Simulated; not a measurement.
## What DFT gives for SbIrS

```yaml
crystal:
  lattice:
    - [6.00049, 0.00000, 0.00000]
    - [0.00000, 6.00049, 0.00000]
    - [0.00000, 0.00000, 6.00049]
  atoms:
    - { symbol: Ir, position: [0.99330, 0.26120, 0.00220] }
    - { symbol: Ir, position: [0.00670, 0.73880, 0.50220] }
    - { symbol: Ir, position: [0.50670, 0.26120, 0.50220] }
    - { symbol: Ir, position: [0.49330, 0.73880, 0.00220] }
    - { symbol: Sb, position: [0.37760, 0.62760, 0.37760] }
    - { symbol: Sb, position: [0.62240, 0.37240, 0.87760] }
    - { symbol: Sb, position: [0.12240, 0.62760, 0.87760] }
    - { symbol: Sb, position: [0.87760, 0.37240, 0.37760] }
    - { symbol: S, position: [0.62240, 0.87240, 0.62240] }
    - { symbol: S, position: [0.37760, 0.12760, 0.12240] }
    - { symbol: S, position: [0.87760, 0.87240, 0.12240] }
    - { symbol: S, position: [0.12240, 0.12760, 0.62240] }
```

Single point with a composed functional ({exchange: {pbe: {weight: 1.0, kappa: 0.553, mu: 0.2678}}, correlation: lyp}), no spin polarisation. Cutoff 420 eV, PAW datasets, 4×4×4 Γ-centred k mesh, fermi-dirac filling (width 0.1 eV).

Forces: The largest is on Ir1 (and as large on other atoms): 4.62 eV/Å, components (2.11, -4.09, -0.48). It makes 129° with the line to a nearest neighbour, Sb6 at 2.44 Å.
Electronic structure: The gap is 1.06 eV, indirect (the least direct gap found is 1.52 eV).
Contacts: Ir–Sb at 2.44 Å: least valence density 0.71 e/Å³ and ELF 0.51 there. Ir–S at 2.54 Å: least valence density 0.47 e/Å³ and ELF 0.35 there. Sb–S at 2.54 Å: least valence density 0.49 e/Å³ and ELF 0.52 there. These are pseudo-fields; inside the PAW spheres they differ from the all-electron ones.
Stress: The pressure is 26.1 GPa (compression positive), so with the atoms held at these fractions the cell would first expand; the forces are large, so a full relaxation may end otherwise. The principal stresses 25.4, 26.1, 26.7 GPa differ, so its shape would change too.
Charges: Bader charges in e: Sb +0.96, Ir -0.37, S -0.59. In the mean Sb gives up most and S takes most.

Origin: a database entry at a rescaled volume. Caveats: no spin-orbit coupling, which can shift this gap by tenths of an eV; forces this large suggest misplaced atoms in the database entry; atoms or cell far from equilibrium; forces of this functional can be a tenth off on these datasets.

Timing: the run behind this (12 atoms in its input) needed 5.1 min of wall time on one thread (processor not recorded). The program was a development build.
